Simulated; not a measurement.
YTe: a vibration from a frozen displacement

Method: DFT r2SCAN, scalar-relativistic, plane waves, PAW. The runs took a 500 eV cutoff, a Γ-centred 14×14×14 mesh and Gaussian smearing (0.15 eV). Spin–orbit coupling is left out, which matters for the heavy elements here. No spin polarisation. Energies are free energies at this smearing, counted from the undisturbed cell; pressure is positive in compression.

The starting cell (as given, not relaxed at this level; it stands at 2.5 GPa, and it needn't be the usual structure):

```
Y Te
1.0
     0.00000    3.04750    3.04750
     3.04750    0.00000    3.04750
     3.04750    3.04750    0.00000
Y Te
1 1
Cartesian
  0.0000 0.0000 0.0000
  3.0475 3.0475 3.0475
```

Every Te atom is moved by x along the Cartesian unit vector (0.000, -0.707, -0.707); the cell and all other atoms stay fixed. The cell's volume is 56.61 Å³; the moved atoms weigh 127.600 u together and the others 88.906 u.

```csv
x (Å),ΔE (meV/cell),total force on the moved atoms along the move (eV/Å),pressure (GPa)
-0.2000,127.19,1.2799,3.6010
-0.1000,31.65,0.6340,2.7500
0.0000,0.00,0.0000,2.4636
0.0500,7.90,-0.3162,2.5353
0.1500,71.35,-0.9546,3.1059
```

**Question.** What frequency belongs to this motion?

**Answer.** The force constant is k = −dF/dx = 6.330 eV/Å², from the parabola through x = -0.1000, 0 and 0.0500. In every cell the moved atoms swing against the rest, so the mass is μ = m₁m₂/(m₁ + m₂) = 52.398 u, and ν̃ = 521.5 cm⁻¹ × √(|k|/μ) = 181 cm⁻¹, at this cell's pressure of 2.5 GPa. To first order in x, and within 1 %, the force on every atom lies along the move and, within each of the two groups, in proportion to the atom's mass, so this is itself a mode at the zone centre of this cell.

**Question.** How far does the harmonic law reach?

**Answer.** At x = -0.200 Å, kx²/2 = 126.59 meV against the computed 127.19 meV (+0.5 %): the well is still close to harmonic there.

In a metal these slopes depend on the k mesh and the smearing.

Cost: 5 of the runs behind this (r2SCAN single point; inputs of 2 atoms) took 16 s to 3 min of wall time each (median 2.1 min), on one thread of Arm Neoverse V1 or Arm Neoverse V2. Launch command: `dft run input.yaml --threads 1 --pin off --max-ram 2560MiB --backend cpu --events-out ev --progress --plain --runs-dir out`. The hosts were shared, so the times are rough. The program was a development build.
